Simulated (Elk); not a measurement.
NaF (Villiaumite):

```
Na F
1.0
     0.00000    2.32000    2.32000
     2.32000    0.00000    2.32000
     2.32000    2.32000    0.00000
Na F
1 1
Direct
  0.00000 0.00000 0.00000
  0.50000 0.50000 0.50000
```

Base run:

```yaml
Program: Elk 11.2.3 (patched build)
Functional: LDA
Potentials_or_basis: APW+lo
rgkmax: 8
k_mesh: 10 × 10 × 10
Occupations: fermi-dirac, width 0.05 eV
Spin: no spin polarisation
```

Its results: band gap on the k mesh 5.94 eV, direct.

Question: The run is repeated on the same cell with these changes: functional from LDA to TB-mBJ. What comes out?

Answer: Band gap on the k mesh 11.30 eV, direct.

Caveats: this is a model potential without an energy functional, so only levels have meaning (some runs).

Not every run made on this cell is shown here.

Wall times with 2 atoms in the input: LDA band structure, 11 s; TB-mBJ band structure, 57 s. They ran on 2 threads of Arm Neoverse V1. Launch command: `OMP_NUM_THREADS=2 elk`. Each time covers all that its run computed. The hosts were shared with other jobs.
